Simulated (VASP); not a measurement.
SrHg: equation of state with PBE

The system is SrHg.

```xyz
2
Lattice="3.9550 0.0000 0.0000 0.0000 3.9550 0.0000 0.0000 0.0000 3.9550" Properties=species:S:1:pos:R:3 pbc="T T T"
Hg    0.0000    0.0000    0.0000
Sr    1.9775    1.9775    1.9775
```

* Program: VASP 6.6.1
* Task: equation of state
* Functional: PBE
* Potentials or basis: VASP PAW PBE potentials, release 64 (Hg, Sr_sv)
* Cutoff: 520 eV
* k mesh: 7 × 7 × 7
* Occupations: fermi-dirac, width 0.05 eV
* Spin: no spin polarisation

```yaml
Equilibrium_volume: "32.71 Å³/atom (rough: see the caveat)"
Bulk_modulus: 28 GPa (rough)
```

Energy against volume, from the lowest point:
```tsv
volume (Å³/atom)	energy (meV/atom)
29.076	44.12
29.695	29.19
30.313	17.73
30.932	9.39
31.551	3.85
32.169	0.81
32.788	0.00
```

All runs of the series together: 110 s on 1 thread of Intel(R) Xeon(R) 6975P-C (Granite Rapids) (shared host).

Caveat: the minimum lies near or beyond the end of the volumes run. Spin-orbit coupling is left out, which matters for the levels of Hg.
